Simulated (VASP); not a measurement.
Input of a VASP 6.6.1 run:

File INCAR:

```
  PREC = Accurate
  ENCUT = 520
  EDIFF = 1E-6
  ISMEAR = -1
  SIGMA = 0.05
  LREAL = F
  LASPH = T
  NELM = 60
  ALGO = Normal
  ISIF = 2
  LWAVE = F
  LCHARG = F
  METAGGA = RTPSS
  LMIXTAU = T
```

KPOINTS

```
regular mesh
0
Gamma
  5 5 5
```

File POSCAR:

```
Sr3SnO
1.0
    5.1200000000      0.0000000000      0.0000000000
    0.0000000000      5.1200000000      0.0000000000
    0.0000000000      0.0000000000      5.1200000000
Sn Sr O
1 3 1
Direct
    0.0000000000      0.0000000000      0.0000000000
    0.5000000000      0.5000000000      0.0000000000
    0.5000000000      0.0000000000      0.5000000000
    0.0000000000      0.5000000000      0.5000000000
    0.5000000000      0.5000000000      0.5000000000
```

KPOINTS_OPT

```
path GXMGRX,MR
10
line-mode
reciprocal
 0.0000000000  0.0000000000  0.0000000000  G
 0.0000000000  0.5000000000  0.0000000000  X

 0.0000000000  0.5000000000  0.0000000000  X
 0.5000000000  0.5000000000  0.0000000000  M

 0.5000000000  0.5000000000  0.0000000000  M
 0.0000000000  0.0000000000  0.0000000000  G

 0.0000000000  0.0000000000  0.0000000000  G
 0.5000000000  0.5000000000  0.5000000000  R

 0.5000000000  0.5000000000  0.5000000000  R
 0.0000000000  0.5000000000  0.0000000000  X

 0.5000000000  0.5000000000  0.0000000000  M
 0.5000000000  0.5000000000  0.5000000000  R
```

Potentials or basis: VASP PAW PBE potentials, release 64 (Sn_d, Sr_sv, O).

Launch:

```bash
$ cat potpaw_PBE.64/Sn_d/POTCAR potpaw_PBE.64/Sr_sv/POTCAR potpaw_PBE.64/O/POTCAR > POTCAR
$ mpirun -np 1 vasp_std > vasp.out
```

Q: Estimate the pressure.

A: 0.6 GPa.

Q: Estimate the band gap along the path.

A: None (metal or under the smearing width).

Levels at the corners of the path, in eV from the Fermi level:
```
point  band 21  band 22  band 23  band 24  band 25  band 26  band 27  band 28  band 29  band 30
    Γ    -3.62    -3.62    -0.18    -0.18     0.05     0.05     0.05     0.57     0.57     0.57
    X    -3.75    -3.75    -2.95    -0.88    -0.88     1.07     1.10     2.35     2.43     2.86
    X    -3.75    -3.75    -2.95    -0.88    -0.88     1.07     1.10     2.35     2.43     2.86
    M    -4.91    -3.89    -2.04    -2.04    -1.17     1.66     2.25     2.25     2.25     2.25
    M    -4.91    -3.89    -2.04    -2.04    -1.17     1.66     2.25     2.25     2.25     2.25
    Γ    -3.62    -3.62    -0.18    -0.18     0.05     0.05     0.05     0.57     0.57     0.57
    Γ    -3.62    -3.62    -0.18    -0.18     0.05     0.05     0.05     0.57     0.57     0.57
    R    -5.05    -5.05    -1.13    -1.13    -1.13     0.90     0.90     0.90     2.85     2.85
    R    -5.05    -5.05    -1.13    -1.13    -1.13     0.90     0.90     0.90     2.85     2.85
    X    -3.75    -3.75    -2.95    -0.88    -0.88     1.07     1.10     2.35     2.43     2.86
    M    -4.91    -3.89    -2.04    -2.04    -1.17     1.66     2.25     2.25     2.25     2.25
    R    -5.05    -5.05    -1.13    -1.13    -1.13     0.90     0.90     0.90     2.85     2.85
```

Caveat: the PAW data sets were made with another functional, which shifts forces and pressure a little; spin-orbit coupling is left out, which moves the levels of the heavy elements.

The revTPSS band structure behind this (5 atoms in its input) took 15 min (wall time) on one MPI rank of AMD EPYC 7R43 (Zen 3). The host was shared with other jobs, which can slow a run.
